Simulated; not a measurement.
# CaCd: a single-point run

The task is a single-point run on CaCd. The structure is shown as the input types it.

Computed with an electronic-structure code (DFT, PBEsol, all-electron LAPW, scalar-relativistic, unless a step's input says otherwise).

1 further run of the same task is left out (it didn't finish).

## 1. The starting structure

Symmetry: Pm-3m, No. 221, cubic system. Conventional cell: a = 3.809 Å, b = 3.809 Å, c = 3.809 Å, α = 90.00°, β = 90.00°, γ = 90.00°. Ca (site symmetry m-3m) has 8 Cd at 3.30 Å as nearest neighbours. Cd (site symmetry m-3m) is surrounded by 8 Ca at 3.30 Å.

As a file:

```xyz
2
Lattice="3.8093 0.0000 0.0000 0.0000 3.8093 0.0000 0.0000 0.0000 3.8093" Properties=species:S:1:pos:R:3 pbc="T T T"
Ca    0.0000    0.0000    0.0000
Cd    1.9046    1.9046    1.9046
```

## 2. Input and run

File input.yaml:

```yaml
crystal:
  lattice:
    - [3.80926031, 0.0, 0.0]
    - [0.0, 3.80926031, 0.0]
    - [0.0, 0.0, 3.80926031]
  atoms:
    - { symbol: Ca, position: [0.0, 0.0, 0.0] }
    - { symbol: Cd, position: [0.5, 0.5, 0.5] }
kpoints:
  mp_grid: { grid: [1, 1, 1] }
scf:
  occupations: { method: fermi_dirac, width: 0.05 }
  max_iter: 50
hamiltonian:
  xc: pbesol
  pseudopotentials:
    kind: all_electron
    lapw: { basis_error: 0.0005, muffin_tin_radii: { Ca: 1.188, Cd: 1.188 } }
output:
  forces: true
  stress: true
  eigenvalues: true
```

On the command line:

```console
$ dft run input.yaml --threads 1 --pin off --max-ram 2048MiB --backend cpu --events-out ev --progress --plain --runs-dir out
```

**Question.** How will this run end, and is anything wrong with its input?

The run converged and reported no error. That alone doesn't make the input a sound one.

The suspect setting: kpoints.mp_grid.grid is [1, 1, 1]. The zone is sampled at a single point, which suits only large cells or molecules.

Run again and compare: set kpoints.mp_grid.grid to [10, 10, 10].

Time and hardware: of two timed runs behind this (inputs of 2 atoms), the shorter needed 2.4 s of wall time and the longer 29 s, on one thread of Arm Neoverse V2. The hosts were shared, so the times are rough. The program was a development build.
